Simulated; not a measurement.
Set up this calculation, as the native input.

* Task: band structure
* Functional: HSEsol
* Potentials or basis: built-in PAW
* Cutoff: 420 eV (not typed: the program's choice for these potentials)
* k mesh: 5 × 5 × 4
* Occupations: fermi-dirac, width 0.05 eV
* Spin: no spin polarisation
* Path: [["G", "X", "S", "R", "A", "Z", "G", "Y", "X1", "A1", "T", "Y"], ["Z", "T"]]
* Points for each segment of the path: 4

The system is TaRu.

```
Ta Ru
1.0
     1.65412   -2.34161    0.00000
     1.65412    2.34161    0.00000
     0.00000    0.00000    4.16242
Ta Ru
1 1
Direct
  0.50000 0.50000 0.50000
  0.00000 0.00000 0.00000
```

The cell comes from a database or a generator and needn't be the stable form of this composition.

One way to write it, as run:

input

```
crystal:
  lattice:
    - [1.654122, -2.341613, 0.0]
    - [1.654122, 2.341613, 0.0]
    - [0.0, 0.0, 4.162423]
  atoms:
    - { symbol: Ta, position: [0.5, 0.5, 0.5] }
    - { symbol: Ru, position: [0.0, 0.0, 0.0] }
hamiltonian:
  xc:
    exchange: hjs_pbesol
    correlation: pbesol
    exx: { coeff: 0.25, omega: 0.207 }
  pseudopotentials: { kind: paw }
kpoints:
  mp_grid: { grid: [5, 5, 4] }
  band_path:
    path:
      - [[0.0, 0.0, 0.0], [0.374751232, 0.374751232, 0.0], [0.0, 0.5, 0.0], [0.0, 0.5, 0.5], [0.374751232, 0.374751232, 0.5], [0.0, 0.0, 0.5], [0.0, 0.0, 0.0], [-0.5, 0.5, 0.0], [-0.374751232, 0.625248768, 0.0], [-0.374751232, 0.625248768, 0.5], [-0.5, 0.5, 0.5], [-0.5, 0.5, 0.0]]
      - [[0.0, 0.0, 0.5], [-0.5, 0.5, 0.5]]
    npoints: 4
scf:
  occupations: { method: fermi_dirac, width: 0.05 }
  n_extra_bands: 6
output:
  forces: true
  stress: true
  eigenvalues: true
  fatbands: false
```

Results of the run:

* Pressure: -11.4 GPa
* Band gap on the k mesh: none (metal or under the smearing width)

Caveat: the k mesh is coarse (spacing up to 0.47 Å⁻¹), so the values aren't converged, least of all with exact exchange; spin-orbit coupling is left out, which moves the levels of the heavy elements; the PAW data sets come from PBE, with cores solved anew for the run's functional, which leaves a small shift of forces and pressure; the thresholds are loose for stress.

It took 65 s on 1 × NVIDIA H100 80GB HBM3 with 2 threads of AMD EPYC 7R13 Processor (Zen 3) (shared host), peak memory 1.9 GiB.
